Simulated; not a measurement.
# SrGa2 under pressure: fit and missing row

SrGa2, P6/mmm, a = 4.367 Å, c = 4.786 Å. The structure is a Materials Project entry; whether it is the stable form wasn't checked. The program: PBE, PAW, 420 eV, Γ-centred 12×12×10 mesh on 3 atoms, Gaussian smearing 0.10 eV; no spin polarisation. Cell and atoms are relaxed at each pressure, and no other structure is tried, so the rows at high pressure may lie past a change of phase.

| V (Å³/atom) | P (GPa) |
| --- | --- |
| 14.385 | ? |
| 17.117 | 29.99 |
| 19.742 | 15.00 |
| 22.720 | 8.01 |
| 24.677 | 3.01 |
| 26.342 | 0.01 |
| 28.886 | -3.00 |

Task: Take V0 = 26.342 Å³/atom, count pressures from its P0 = 0.01 GPa, fit the third-order Birch–Murnaghan form to the other rows, and predict the missing pressure.

Result: With the Eulerian strain f = ½[(V0/V)^(2/3) − 1] and y = (P − P0)/[3f(1 + 2f)^(5/2)], the form is the line y = B0 + 1.5 B0 (B0′ − 4) f. Rows (f, y): 0.16648, 29.3; 0.10600, 29.1; 0.05182, 40.2; 0.02224, 40.3; -0.02981, 39.2. Means f = 0.06335, y = 35.620; Σ(Δf)² = 0.02296, ΣΔfΔy = -1.509; the slope is their ratio. y = 39.78 − 65.71 f GPa, so B0 = 39.8 GPa and B0′ = 4 + 2 × (-65.71)/(3 × 39.78) = 2.90. At V = 14.385, f = 0.24839, y = 23.46 and P = 47.92 GPa. The run gave 60.00 GPa, so the fit is 12.08 GPa too low, 19 % of the span of the series, against an rms of 0.94 GPa on the fitted rows. The row lies outside the fitted range. A fourth-order term fitted to the same rows gives P = 34.82 GPa at this row's volume (the line 47.92, the run 60.00), no gain. Also, this row ran on the mesh 12×12×14, its neighbour on 12×12×12, which can shift it a little. With a term in f² added B0′ becomes 3.45, so this figure hangs on the form.

The mesh isn't the same in all rows (12×12×10, 12×12×12, 12×12×14).

Time and hardware: 7 of the runs behind this (inputs of 3 atoms) took 13 to 24 s of wall time each (median 18 s), on one thread (processor not recorded). Among them: PBE cell relaxation, 14 s. The program was a development build.
